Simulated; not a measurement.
**InSb: stress in a strained cell**

InSb is deformed so: equal xy, yz and zx engineering shear strains of -1 %. What stress and forces result, by LAPW, PAW and all-electron datasets made for the crystal?

Computed with an electronic-structure code (DFT PBE, scalar-relativistic, unless a step's input says otherwise).

**1. The structure to begin with**

The structure is cubic, space group F-43m (No. 216). Conventional cell: a = 6.478 Å, b = 6.478 Å, c = 6.478 Å, α = 90.00°, β = 90.00°, γ = 90.00°. In (site symmetry -43m) is surrounded by 4 Sb at 2.81 Å. Sb (site symmetry -43m) is surrounded by 4 In at 2.81 Å.

Structure file:

```xyz
2
Lattice="0.0000 3.2391 3.2391 3.2391 0.0000 3.2391 3.2391 3.2391 0.0000" Properties=species:S:1:pos:R:3 pbc="T T T"
In    0.0000    0.0000    0.0000
Sb    4.8586    4.8587    4.8586
```

Atoms are numbered in the order of the input: In1, Sb2.

**2. The deformed structure**

Space group F-43m before, R3m after.

**3. Full-potential LAPW**

The input, input.yaml:

```yaml
crystal:
  lattice:
    - [-0.032391, 3.2229045, 3.2229045]
    - [3.2229045, -0.032391, 3.2229045]
    - [3.2229045, 3.2229045, -0.032391]
  atoms:
    - { symbol: In, position: [0.0, 0.0, 0.0] }
    - { symbol: Sb, position: [0.75, 0.75, 0.75] }
kpoints:
  mp_grid: { grid: [10, 10, 10] }
  band_path:
    path:
      - [0.0, 0.0, 0.0]
      - [0.5, 0.5, 0.5]
      - [0.2525443832, 0.5, 0.7474556168]
      - [-0.2525443832, 0.2525443832, 0.5]
      - [0.0, 0.0, 0.5]
      - [0.0, 0.0, 0.0]
      - [-0.3762721916, 0.0, 0.3762721916]
      - [0.0, 0.3762721916, 0.6237278084]
      - [0.0, 0.5, 0.5]
    npoints: 5
scf:
  occupations: { method: fermi_dirac, width: 0.03 }
hamiltonian:
  xc: pbe
  pseudopotentials: { kind: all_electron, lapw: { basis_error: 0.00025 } }
output:
  forces: true
  stress: true
  eigenvalues: true
```

The run is started by

```bash
$ dft run input.yaml --threads 1 --pin off --max-ram 3072MiB --backend cpu --events-out ev --progress --plain --runs-dir out
```

What it wrote, cut to the lines that bear on the results:

```text
LAPW: plane waves up to 8.903 Å⁻¹, error target 2.5e-4 eV per atom; small_component_spin mean_spin; In in spheres of 1.392 Å, 21 of its electrons in bands, Dirac shells []; Sb in spheres of 1.385 Å, 23 of its electrons in bands, Dirac shells []
[...]
Pseudopotentials: kind: all_electron
Pseudopotential: In, LAPW, valence charge 21, Koelling and Harmon's equation, gaussian nucleus
Pseudopotential: Sb, LAPW, valence charge 23, Koelling and Harmon's equation, gaussian nucleus
Functional definition: PBE
[...]
Crystal: 2 atoms, lattice volume = 67.963 Å³
Basis set: ecut = 302.016039129685 eV, 845 PW (Γ), exchange–correlation at level 2
Bands: 27, of which v1, the nominal top of the filled ones, is band 22 counted from 1 (21 counted from 0)
Symmetry: 6 space group operations
Space group: R3m (ITA 160), of the structure as read, at distance tolerance 4.1e-5 Å
k-points: 116 of 1000 (time reversal used)
[...]
SCF iter   1: F=—  HF=-336414.470127 eV  |F-HF|=—  |Δ(HF+E_count)|=         —  Δρ=1.94e-2  dr2=4.07e-1  ethr=9.20e-4  ⟨swp⟩=2.5  Hψ=20148  notcnv=0
[...]
the basis was enlarged: its passes take 488.4 KiB over the memory plan, 1 of 1 planned eigensolver slots
[...]
SCF iter   8: F=-336414.367015 eV  HF=-336414.367015 eV  |F-HF|=4.02e-9  |Δ(HF+E_count)|=   8.31e-7  Δρ=2.30e-6  dr2=5.63e-9  ethr=8.72e-10  ⟨swp⟩=3.0  Hψ=9166  notcnv=0
[...]
NSCF: frozen V_eff on 41 k-points
SCF converged after 8 iterations
Free energy (F): -336414.367015 eV
[...]
E sigma→0 (E₀):  -336414.366947 eV
Entropy (-TS):   -0.000137 eV (-0.068 meV/atom)
Fermi energy:    9.861419 eV
[...]
--- Forces (eV/Å), atoms counted from 1 ---
  atom   1  In     0.09055481     0.09055481     0.09055481
  atom   2  Sb    -0.09055486    -0.09055486    -0.09055486
[...]
--- Stress (GPa, compression-positive) ---
        3.174652       0.522059       0.522059
        0.522059       3.174652       0.522059
        0.522059       0.522059       3.174652
  P = ⅓ Tr σ = 3.1747 GPa (31.747 kbar)
--- Band table (eV; the first three rows and the last of 116) ---
  k-point 0: bands = ["-133.9480", "-105.6322", "-86.9168", "-86.9168", "-86.9162", "-64.1144", "-64.1144", "-64.1134", "-18.7450", "-18.7425", "-18.7425", "-18.7267", "-18.7267", "-4.7714", "-4.7652", "-4.7652", "-4.6823", "-4.6823", "-0.8902", "9.6327", "9.8206", "9.8206", "9.8620", [...]
[...]
```

Run time: 2 min. Hardware: 1 thread of Arm Neoverse V2, shared host; peak memory 0.67 GiB.

Result: pressure 3.17 GPa; gap 0.04 eV, direct at Γ; largest force 0.157 eV/Å.

**4. Frozen-core PAW**

The input, input.yaml:

```yaml
crystal:
  lattice:
    - [-0.032391, 3.2229045, 3.2229045]
    - [3.2229045, -0.032391, 3.2229045]
    - [3.2229045, 3.2229045, -0.032391]
  atoms:
    - { symbol: In, position: [0.0, 0.0, 0.0] }
    - { symbol: Sb, position: [0.75, 0.75, 0.75] }
kpoints:
  mp_grid: { grid: [10, 10, 10] }
scf:
  occupations: { method: fermi_dirac, width: 0.03 }
hamiltonian:
  xc: pbe
  pseudopotentials: { kind: paw }
output:
  forces: true
  stress: true
  eigenvalues: true
  efg: { contact_densities: true }
```

The run is started by

```bash
$ dft run input.yaml --threads 1 --pin off --max-ram 3072MiB --backend cpu --events-out ev --progress --plain --runs-dir out
```

What it wrote, cut to the lines that bear on the results:

```text
In, Sb: output.efg is read without spin–orbit coupling, which moves field gradients at and beside such atoms by some per cent and up to a factor of two; PAW files take it under magnetization.noncollinear and magnetization.spin_orbit
[...]
Pseudopotentials: kind: paw
Pseudopotential: In, paw, valence charge 13, recommended cutoff 420 eV (normal)
Pseudopotential: Sb, paw, valence charge 15, recommended cutoff 420 eV (normal)
[... 1 set-up line as earlier in the session ...]
[...]
Crystal: 2 atoms, lattice volume = 67.963 Å³
Basis set: ecut = 420 eV, 1351 PW (Γ), exchange–correlation on 64×64×64 points (8 copies of the dense FFT grid, shifted against one another)
Bands: 18, of which v1, the nominal top of the filled ones, is band 14 counted from 1 (13 counted from 0)
[... 2 set-up lines as earlier in the session ...]
[...]
  atom   1  In     0.09063254     0.09063254     0.09063254
  atom   2  Sb    -0.09063271    -0.09063271    -0.09063271
[...]
--- Stress (GPa, compression-positive) ---
        3.168297       0.522567       0.522567
        0.522567       3.168297       0.522567
        0.522567       0.522567       3.168297
  P = ⅓ Tr σ = 3.1683 GPa (31.683 kbar)
--- PAW observables at the nuclei: V_zz in 10²¹ V/m², potentials from the cell's mean, atoms counted from 1 ---
  atom   1  In V_zz =    -1.365989   η = 0.0000   by run symmetry: allowed
            electrostatic potential = -7936.704244 V   contact ρ = 1133023.158552 e/Å³
  atom   2  Sb V_zz =    -1.063434   η = 0.0000   by run symmetry: allowed
            electrostatic potential = -8407.678365 V   contact ρ = 1350069.896239 e/Å³
--- Band table (eV; the first three rows and the last of 116) ---
  k-point 0: bands = ["-21.1818", "-21.1793", "-21.1793", "-21.1635", "-21.1635", "-7.2113", "-7.2052", "-7.2052", "-7.1222", "-7.1222", "-3.3322", "7.1895", "7.3794", "7.3794", "7.4206", "10.3076", "10.3076", "10.4819"]
[...]
```

It took 18 s on 1 thread of Arm Neoverse V2, shared host; peak memory 0.49 GiB.

Result: pressure 3.17 GPa; largest force 0.157 eV/Å; Vzz In1 -1.37 (η = 0.00), Sb2 -1.06 (η = 0.00) (10²¹ V/m²).

**5. All-electron PAW on datasets made for the crystal**

Edit input.yaml of step 4 so:

```diff
@@ -14,3 +14,3 @@
   xc: pbe
-  pseudopotentials: { kind: paw }
+  pseudopotentials: { kind: all_electron, datasets: crystal }
 output:
```

The run is started by

```bash
$ dft run input.yaml --threads 1 --pin off --max-ram 3072MiB --backend cpu --events-out ev --progress --plain --runs-dir out
```

What it wrote, cut to the lines that bear on the results:

```text
[...]
In, Sb: output.efg is read without spin–orbit coupling, which moves field gradients at and beside such atoms by some per cent and up to a factor of two; PAW files take it under magnetization.noncollinear and magnetization.spin_orbit
[...]
[... 1 set-up line as earlier in the session ...]
Pseudopotential: In, paw, valence charge 13, recommended cutoff 240 eV (normal), Koelling and Harmon's equation, gaussian nucleus
Pseudopotential: Sb, paw, valence charge 15, recommended cutoff 240 eV (normal), Koelling and Harmon's equation, gaussian nucleus
[... 1 set-up line as earlier in the session ...]
[...]
Crystal: 2 atoms, lattice volume = 67.963 Å³
Basis set: ecut = 240 eV, 555 PW (Γ), exchange–correlation on 48×48×48 points (8 copies of the dense FFT grid, shifted against one another)
Bands: 13, of which v1, the nominal top of the filled ones, is band 9 counted from 1 (8 counted from 0)
[... 1 set-up line as earlier in the session ...]
[...]
  atom   1  In     0.09056732     0.09056732     0.09056732
  atom   2  Sb    -0.09059479    -0.09059479    -0.09059479
[...]
--- Stress (GPa, compression-positive) ---
        3.174512       0.522041       0.522041
        0.522041       3.174512       0.522041
        0.522041       0.522041       3.174512
  P = ⅓ Tr σ = 3.1745 GPa (31.745 kbar)
  It holds what live shells' own plane waves past their cutoff add
--- PAW observables at the nuclei: V_zz in 10²¹ V/m², potentials from the cell's mean, atoms counted from 1 ---
  atom   1  In V_zz =    -1.360226   η = 0.0000   by run symmetry: allowed
            electrostatic potential = -7936.626160 V   contact ρ = 1132964.242038 e/Å³
  atom   2  Sb V_zz =    -1.061952   η = 0.0000   by run symmetry: allowed
            electrostatic potential = -8407.624209 V   contact ρ = 1349954.973308 e/Å³
--- Band table (eV; the first three rows and the last of 116) ---
  k-point 0: bands = ["-4.7711", "-4.7649", "-4.7649", "-4.6820", "-4.6820", "-0.8902", "9.6328", "9.8206", "9.8206", "9.8620", "12.7498"]
[...]
```

Run time: 23 s. Hardware: 1 thread of Arm Neoverse V2, shared host; peak memory 0.7 GiB.

Result: pressure 3.17 GPa; largest force 0.157 eV/Å; Vzz In1 -1.36 (η = 0.00), Sb2 -1.06 (η = 0.00) (10²¹ V/m²).

**6. Side by side**

Stress (GPa, compression positive):

| method | xx | yy | zz | yz | xz | xy |
| --- | --- | --- | --- | --- | --- | --- |
| LAPW | 3.17 | 3.17 | 3.17 | 0.52 | 0.52 | 0.52 |
| PAW | 3.17 | 3.17 | 3.17 | 0.52 | 0.52 | 0.52 |
| crystal datasets | 3.17 | 3.17 | 3.17 | 0.52 | 0.52 | 0.52 |

Forces (eV/Å):

```csv
atom,LAPW x,LAPW y,LAPW z,PAW x,PAW y,PAW z,crystal datasets x,crystal datasets y,crystal datasets z
In1,0.091,0.091,0.091,0.091,0.091,0.091,0.091,0.091,0.091
Sb2,-0.091,-0.091,-0.091,-0.091,-0.091,-0.091,-0.091,-0.091,-0.091
```

```
          method  pressure (GPa)  gap on the k mesh (eV)  largest force (eV/Å)  Vzz In1 (10²¹ V/m²)  Vzz Sb2 (10²¹ V/m²)  SCF cycles, all passes
            LAPW            3.17                    0.04                 0.157                    –                    –                       8
             PAW            3.17                       –                 0.157                -1.37                -1.06                       8
crystal datasets            3.17                       –                 0.157                -1.36                -1.06                       8
```

**7. Results**

| quantity | value |
| --- | --- |
| pressure | LAPW 3.17, PAW 3.17, crystal datasets 3.17 GPa |
| largest shear or deviatoric stress (LAPW) | 0.52 GPa |

The largest part of the stress beyond the pressure is 0.52 GPa in size; the atoms are carried along and not relaxed. No run of the undeformed cell stands beside it, so the pressure holds what the given cell had before the change. PAW: stress within 0.01 GPa of LAPW, forces within 1 meV/Å. Crystal datasets: stress within 0.01 GPa of LAPW, forces within 1 meV/Å. Spin-orbit coupling is left out, though the cell holds Sb; in elements this heavy it can shift bands and gaps by tenths of an eV.
